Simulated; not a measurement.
**SnS: a listed cell, distorted in several ways**

A set of self-consistent runs on SnS under random distortions, further strains and shifts, distortions that keep the symmetry, to map its energy surface near the listed cell.

The COD cell was measured well above room temperature, so it is larger than a cold one.

Method: DFT PBEsol, scalar-relativistic, plane waves, PAW.

1 further run of the same task is left out (set aside as unsound or not needed).

## (1) The structure to begin with

The structure is orthorhombic, space group Cmcm (No. 63). The conventional cell has a = 4.148 Å, b = 11.480 Å, c = 4.177 Å, α = 90.00°, β = 90.00°, γ = 90.00°. Around Sn (site symmetry m2m) lie 5 S at 2.63 to 2.96 Å. S (site symmetry m2m) is surrounded by 5 Sn at 2.63 to 2.96 Å.

Structure file:

```cif
data_structure
_symmetry_space_group_name_H-M 'P 1'
_symmetry_Int_Tables_number 1
_cell_length_a 6.1032
_cell_length_b 6.1032
_cell_length_c 4.1770
_cell_angle_alpha 90.000
_cell_angle_beta 90.000
_cell_angle_gamma 140.268
_cell_volume 99.45
loop_
_atom_site_label
_atom_site_type_symbol
_atom_site_fract_x
_atom_site_fract_y
_atom_site_fract_z
_atom_site_occupancy
Sn1 Sn 0.88000 0.12000 0.25000 1
Sn2 Sn 0.12000 0.88000 0.75000 1
S1 S 0.65100 0.34900 0.25000 1
S2 S 0.34900 0.65100 0.75000 1
```

The structure comes from the Crystallography Open Database.

## (2) A distortion of lower symmetry

Against the listed cell: strain xx, yy, zz, yz, xz, xy = +6.7, +4.0, +3.4, -1.2, +0.0, +0.0 %; atoms moved by 0.06 Å root mean square, at most 0.08 Å.

input.yaml reads:

```yaml
crystal:
  lattice:
    - [2.21258468, -5.9686816, 0.0677894]
    - [2.21258468, 5.9686816, -0.0677894]
    - [0.0, -0.04933037, 4.3181826]
  atoms:
    - { symbol: Sn, position: [0.8856158184, 0.1117116698, 0.2552460741] }
    - { symbol: Sn, position: [0.1117116698, 0.8856158184, 0.7447539259] }
    - { symbol: S, position: [0.6510030194, 0.3516694924, 0.2517676496] }
    - { symbol: S, position: [0.3516694924, 0.6510030194, 0.7482323504] }
basis:
  ecutwfc: 420
kpoints:
  mp_grid: { grid: [8, 8, 8] }
hamiltonian:
  xc: pbesol
scf:
  occupations: { method: gaussian, width: 0.02 }
output:
  forces: true
  stress: true
  eigenvalues: true
```

The run is started by

```sh
dft run input.yaml --threads 1 --pin off --max-ram 1331MiB --backend cpu --events-out ev --progress --plain --runs-dir out
```

Output, cut to the lines that bear on the results:

```text
Warning: RAYON_NUM_THREADS=1 ignored (pool sized by the plan → 1); use --threads N
[...]
Pseudopotentials: kind: paw
Pseudopotential: Sn, paw, valence charge 14, recommended cutoff 420 eV (normal), Sn.paw
Pseudopotential: S, paw, valence charge 6, recommended cutoff 420 eV (normal), S.paw
Functional definition: PBEsol
[...]
Crystal: 4 atoms, lattice volume = 114.039 Å³
Basis set: ecut = 420 eV, 2245 PW (Γ), exchange–correlation on 90×90×60 points (8 copies of the dense FFT grid, shifted against one another)
Bands: 24, of which v1, the nominal top of the filled ones, is band 20 counted from 1 (19 counted from 0)
Symmetry: 2 space group operations
Space group: C2 (ITA 5), of the structure as read, at distance tolerance 4.8e-5 Å
k-points: 150 of 512 (time reversal used)
[...]
SCF iter   1: F=—  HF=-13670.291091 eV  |F-HF|=—  |Δ(HF+E_count)|=         —  Δρ=5.06e-3  dr2=6.57e-2  ethr=1.77e-3  ⟨swp⟩=6.9  Hψ=17621  notcnv=0
[...]
SCF iter   6: F=-13670.274086 eV  HF=-13670.274086 eV  |F-HF|=2.11e-8  |Δ(HF+E_count)|=   2.07e-7  Δρ=5.73e-6  dr2=5.39e-8  ethr=2.50e-10  ⟨swp⟩=4.0  Hψ=15842  notcnv=0
[...]
SCF converged after 6 iterations
Free energy (F): -13670.274086 eV
[...]
E sigma→0 (E₀):  -13670.274086 eV
Fermi energy:    5.996154 eV
[...]
--- Forces (eV/Å), atoms counted from 1 ---
  atom   1  Sn    -0.02271972     1.32337911     0.06084147
  atom   2  Sn    -0.02271972    -1.32337911    -0.06084147
  atom   3  S      0.02272023    -0.49567680     0.10533527
  atom   4  S      0.02272023     0.49567680    -0.10533527
[...]
--- Stress (GPa, compression-positive) ---
      -10.556170      -0.000000      -0.000000
       -0.000000      -9.599642       0.331603
       -0.000000       0.331603      -8.659484
  P = ⅓ Tr σ = -9.6051 GPa (-96.051 kbar)
--- Band table (eV; the first three rows and the last of 150) ---
  k-point 0: bands = ["-15.3931", "-15.3898", "-15.3866", "-15.3748", "-15.3654", "-15.3454", "-15.3386", "-15.3315", "-15.3273", "-15.3041", "-6.4126", "-5.2365", "-0.0284", "0.4066", "2.1918", "3.3458", "3.5451", "4.0647", "4.7834", "5.5081", "9.2477", "9.3718", "9.4438", "9.9166"]
[...]
```

It took 85 s on 1 thread of an x86-64 CPU, shared host; peak memory 0.6 GiB.

## (3) Random moves and strain, cell strained

Against the listed cell: strain xx, yy, zz, yz, xz, xy = -1.0, -0.7, -2.3, +0.1, +0.0, +0.2 %; atoms moved by 0.03 Å root mean square, at most 0.04 Å.

input.yaml reads:

```yaml
crystal:
  lattice:
    - [2.04030396, -5.69430988, -0.0068731]
    - [2.06762636, 5.70418212, 0.0087397]
    - [0.00187965, 0.00568072, 4.07934174]
  atoms:
    - { symbol: Sn, position: [0.8722851137, 0.1172520126, 0.2542853723] }
    - { symbol: Sn, position: [0.1210094248, 0.8770233621, 0.745305243] }
    - { symbol: S, position: [0.6521104247, 0.3528943969, 0.2499042375] }
    - { symbol: S, position: [0.3545941657, 0.6528310995, 0.7505027532] }
basis:
  ecutwfc: 420
kpoints:
  mp_grid: { grid: [8, 8, 8] }
hamiltonian:
  xc: pbesol
scf:
  occupations: { method: gaussian, width: 0.02 }
output:
  forces: true
  stress: true
  eigenvalues: true
```

The run is started by

```sh
dft run input.yaml --threads 1 --pin off --max-ram 1331MiB --backend cpu --events-out ev --progress --plain --runs-dir out
```

Output, cut to the lines that bear on the results:

```text
Warning: RAYON_NUM_THREADS=1 ignored (pool sized by the plan → 1); use --threads N
[...]
[... 4 set-up lines as earlier in the session ...]
[...]
Crystal: 4 atoms, lattice volume = 95.505 Å³
Basis set: ecut = 420 eV, 1853 PW (Γ), exchange–correlation on 90×90×60 points (8 copies of the dense FFT grid, shifted against one another)
Bands: 24, of which v1, the nominal top of the filled ones, is band 20 counted from 1 (19 counted from 0)
Symmetry: 1 space group operations
Space group: P1 (ITA 1), of the structure as read, at distance tolerance 4.6e-5 Å
k-points: 260 of 512 (time reversal used)
[...]
SCF iter   1: F=—  HF=-13671.241125 eV  |F-HF|=—  |Δ(HF+E_count)|=         —  Δρ=5.15e-3  dr2=4.49e-2  ethr=1.77e-3  ⟨swp⟩=6.9  Hψ=31140  notcnv=0
[...]
SCF iter   6: F=-13671.226807 eV  HF=-13671.226807 eV  |F-HF|=1.47e-9  |Δ(HF+E_count)|=   3.27e-7  Δρ=4.63e-6  dr2=2.53e-8  ethr=2.50e-10  ⟨swp⟩=6.0  Hψ=29002  notcnv=0
[...]
SCF converged after 6 iterations
Free energy (F): -13671.226807 eV
[...]
E sigma→0 (E₀):  -13671.226807 eV
Fermi energy:    8.543687 eV
[...]
--- Forces (eV/Å), atoms counted from 1 ---
  atom   1  Sn    -0.00906033     0.18201614    -0.01419194
  atom   2  Sn    -0.00929639    -0.22393190     0.01119207
  atom   3  S      0.00420415    -0.01605769     0.00002227
  atom   4  S      0.01415920     0.05797340     0.00297756
[...]
--- Stress (GPa, compression-positive) ---
       -2.575622      -0.133861      -0.056092
       -0.133861      -1.518348      -0.072314
       -0.056092      -0.072314      -2.121472
  P = ⅓ Tr σ = -2.0718 GPa (-20.718 kbar)
--- Band table (eV; the first three rows and the last of 260) ---
[... band rows left out ...]
[...]
```

Wall time 1.9 min (1 thread of an x86-64 CPU, shared host); peak memory 0.72 GiB.

Sizes of the forces (eV/Å): Sn1 0.18, Sn2 0.22, S3 0.02, S4 0.06.

## (4) A change within a subgroup

What differs from the listed cell: strain xx, yy, zz, yz, xz, xy = -4.1, -3.8, -3.2, +0.0, +0.0, +2.0 %; atoms moved by 0.10 Å root mean square, at most 0.11 Å.

input.yaml reads:

```yaml
crystal:
  lattice:
    - [1.87518226, -5.4825238, 0.0]
    - [2.10478226, 5.5654838, 0.0]
    - [0.0, 0.0, 4.04371193]
  atoms:
    - { symbol: Sn, position: [0.8882224485, 0.140887881, 0.25] }
    - { symbol: Sn, position: [0.1117775515, 0.859112119, 0.75] }
    - { symbol: S, position: [0.6668035537, 0.3751227506, 0.25] }
    - { symbol: S, position: [0.3331964463, 0.6248772494, 0.75] }
basis:
  ecutwfc: 420
kpoints:
  mp_grid: { grid: [8, 8, 8] }
hamiltonian:
  xc: pbesol
scf:
  occupations: { method: gaussian, width: 0.02 }
output:
  forces: true
  stress: true
  eigenvalues: true
```

The run is started by

```sh
dft run input.yaml --threads 1 --pin off --max-ram 1331MiB --backend cpu --events-out ev --progress --plain --runs-dir out
```

Output, cut to the lines that bear on the results:

```text
Warning: RAYON_NUM_THREADS=1 ignored (pool sized by the plan → 1); use --threads N
[...]
[... 4 set-up lines as earlier in the session ...]
[...]
Crystal: 4 atoms, lattice volume = 88.864 Å³
Basis set: ecut = 420 eV, 1747 PW (Γ), exchange–correlation on 80×80×60 points (8 copies of the dense FFT grid, shifted against one another)
Bands: 24, of which v1, the nominal top of the filled ones, is band 20 counted from 1 (19 counted from 0)
Symmetry: 4 space group operations
Space group: P21/m (ITA 11), of the structure as read, at distance tolerance 4.5e-5 Å
k-points: 170 of 512
[...]
SCF iter   1: F=—  HF=-13671.159391 eV  |F-HF|=—  |Δ(HF+E_count)|=         —  Δρ=4.94e-3  dr2=3.42e-2  ethr=1.77e-3  ⟨swp⟩=7.0  Hψ=20564  notcnv=0
[...]
SCF iter   6: F=-13671.146934 eV  HF=-13671.146934 eV  |F-HF|=4.35e-9  |Δ(HF+E_count)|=   2.21e-7  Δρ=4.93e-6  dr2=2.95e-8  ethr=2.50e-10  ⟨swp⟩=6.1  Hψ=20083  notcnv=0
[...]
SCF converged after 6 iterations
Free energy (F): -13671.146934 eV
[...]
E sigma→0 (E₀):  -13671.146934 eV
Fermi energy:    9.784573 eV
[...]
--- Forces (eV/Å), atoms counted from 1 ---
  atom   1  Sn    -0.06295372    -0.56952420     0.00000000
  atom   2  Sn     0.06295372     0.56952420    -0.00000000
  atom   3  S     -0.41513579     0.39249217     0.00000000
  atom   4  S      0.41513579    -0.39249217    -0.00000000
[...]
--- Stress (GPa, compression-positive) ---
        3.029169      -1.312907      -0.000000
       -1.312907       5.095251       0.000000
       -0.000000       0.000000       2.447278
  P = ⅓ Tr σ = 3.5239 GPa (35.239 kbar)
--- Band table (eV; the first three rows and the last of 170) ---
[... band rows left out ...]
[...]
```

Wall time 43 s (1 thread of an x86-64 CPU, shared host); peak memory 0.57 GiB.

## (5) A change within the space group

The change: strain xx, yy, zz, yz, xz, xy = -1.2, -5.0, -2.9, +0.0, +0.0, +0.0 %; atoms moved by 0.03 Å root mean square, at most 0.04 Å.

input.yaml reads:

```yaml
crystal:
  lattice:
    - [2.04882164, -5.4511058, 0.0]
    - [2.04882164, 5.4511058, 0.0]
    - [0.0, 0.0, 4.05791373]
  atoms:
    - { symbol: Sn, position: [0.8787316063, 0.1212683937, 0.25] }
    - { symbol: Sn, position: [0.1212683937, 0.8787316063, 0.75] }
    - { symbol: S, position: [0.6475288001, 0.3524711999, 0.25] }
    - { symbol: S, position: [0.3524711999, 0.6475288001, 0.75] }
basis:
  ecutwfc: 420
kpoints:
  mp_grid: { grid: [8, 8, 8] }
hamiltonian:
  xc: pbesol
scf:
  occupations: { method: gaussian, width: 0.02 }
output:
  forces: true
  stress: true
  eigenvalues: true
```

The run is started by

```sh
dft run input.yaml --threads 1 --pin off --max-ram 1331MiB --backend cpu --events-out ev --progress --plain --runs-dir out
```

Output, cut to the lines that bear on the results:

```text
Warning: RAYON_NUM_THREADS=1 ignored (pool sized by the plan → 1); use --threads N
[...]
[... 4 set-up lines as earlier in the session ...]
[...]
Crystal: 4 atoms, lattice volume = 90.640 Å³
Basis set: ecut = 420 eV, 1789 PW (Γ), exchange–correlation on 80×80×60 points (8 copies of the dense FFT grid, shifted against one another)
Bands: 24, of which v1, the nominal top of the filled ones, is band 20 counted from 1 (19 counted from 0)
Symmetry: 8 space group operations
Space group: Cmcm (ITA 63), of the structure as read, at distance tolerance 4.5e-5 Å
k-points: 105 of 512
[...]
SCF iter   1: F=—  HF=-13671.217365 eV  |F-HF|=—  |Δ(HF+E_count)|=         —  Δρ=5.13e-3  dr2=3.92e-2  ethr=1.77e-3  ⟨swp⟩=6.9  Hψ=12578  notcnv=0
[...]
SCF iter   6: F=-13671.204470 eV  HF=-13671.204470 eV  |F-HF|=1.19e-9  |Δ(HF+E_count)|=   3.11e-7  Δρ=5.28e-6  dr2=2.73e-8  ethr=2.50e-10  ⟨swp⟩=6.0  Hψ=12034  notcnv=0
[...]
SCF converged after 6 iterations
Free energy (F): -13671.204470 eV
[...]
E sigma→0 (E₀):  -13671.204470 eV
Fermi energy:    9.473879 eV
[...]
--- Forces (eV/Å), atoms counted from 1 ---
  atom   1  Sn    -0.00000000    -0.16012694     0.00000000
  atom   2  Sn     0.00000000     0.16012694    -0.00000000
  atom   3  S      0.00000000     0.36784030    -0.00000000
  atom   4  S     -0.00000000    -0.36784030     0.00000000
[...]
--- Stress (GPa, compression-positive) ---
       -1.239279      -0.000000       0.000000
       -0.000000       4.717908      -0.000000
        0.000000      -0.000000      -0.543063
  P = ⅓ Tr σ = 0.9785 GPa (9.785 kbar)
--- Band table (eV; the first three rows and the last of 105) ---
[... band rows left out ...]
[...]
```

Wall time 24 s (1 thread of an x86-64 CPU, shared host); peak memory 0.5 GiB.

## (6) Summary of results

| step | case | energy (meV/atom) | pressure (GPa) | largest force (eV/Å) | gap on the mesh (eV) |
| --- | --- | --- | --- | --- | --- |
| 2 | a distortion of lower symmetry | +0.0 | -9.6 | 1.32 | 0.70 |
| 3 | random moves and strain, cell strained | -238.2 | -2.1 | 0.22 | 0.37 |
| 4 | a change within a subgroup | -218.2 | 3.5 | 0.57 | 0.28 |
| 5 | a change within the space group | -232.6 | 1.0 | 0.37 | 0.57 |

Energies are counted from step 2, with the smearing taken to zero. 

**Reading.** Among the distorted cells of the listed formula and level the largest force, 1.32 eV/Å, comes in step 2, shared by 2 atoms. The pressure is 3.5 GPa in the smallest cell and -9.6 GPa in the largest; between them shape and moved atoms count too. Among the distorted cells of the listed formula and level the gap runs from 0.28 eV to 0.70 eV.

These are semilocal Kohn-Sham gaps, which aren't the measured quantity. Such gaps usually fall short of the measured ones.
